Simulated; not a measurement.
Runs of the program on PdPt. It takes space group R-3m (No. 166, trigonal). Conventional cell: a = 2.767 Å, b = 2.767 Å, c = 13.681 Å, α = 90.00°, β = 90.00°, γ = 120.00°. Pt (site symmetry -3m) is surrounded by 6 Pt at 2.77 Å and 6 Pd at 2.78 Å. Pd (site symmetry -3m) is surrounded by 6 Pd at 2.77 Å and 6 Pt at 2.78 Å. The cell comes from a database or a generator and needn't be the stable form of this composition.

| level | gap on the mesh (eV) | pressure (GPa) | relaxed volume (Å³/atom) |
| --- | --- | --- | --- |
| revPBE | none | 0.0 | 15.66 |
| RPBE | none | 0.0 | (b) |
| LDA | none | 0.0 | 14.41 |
| PBE | none | 0.0 | 15.42 |
| BLYP | none | 0.0 | 16.41 |
| PBEsol | none | 0.0 | (a) |

Alike in all rows: task relaxation of cell and atoms; potentials or basis built-in PAW; no spin polarisation; cell relaxed; k mesh 11 × 11 × 11; cutoff (eV) 420; smearing fermi-dirac 0.05 eV.

Task: Fill in the values left out.

Result: (a) 14.74; (b) 15.76.

Caveats: the plane-wave basis is chosen anew once the cell has moved, so the energies of steps on either side of that aren't comparable; the PAW data sets come from PBE, with cores solved anew for the run's functional, which leaves a small shift of forces and pressure (some runs).

A k mesh can miss the band edges, and the runs leave out spin-orbit coupling on Pd, Pt.

A gap of «none» marks a metal or a gap under the smearing width.

Wall-clock times with 2 atoms in the input: BLYP cell relaxation, 14 s; revPBE cell relaxation, 14 s; RPBE cell relaxation, 14 s; PBEsol cell relaxation, 14 s; LDA cell relaxation, 16 s; PBE cell relaxation, 16 s. They ran on 2 threads of Arm Neoverse V2. Each time covers all that its run computed. The hosts were shared, so the times are rough. The program was a development build.
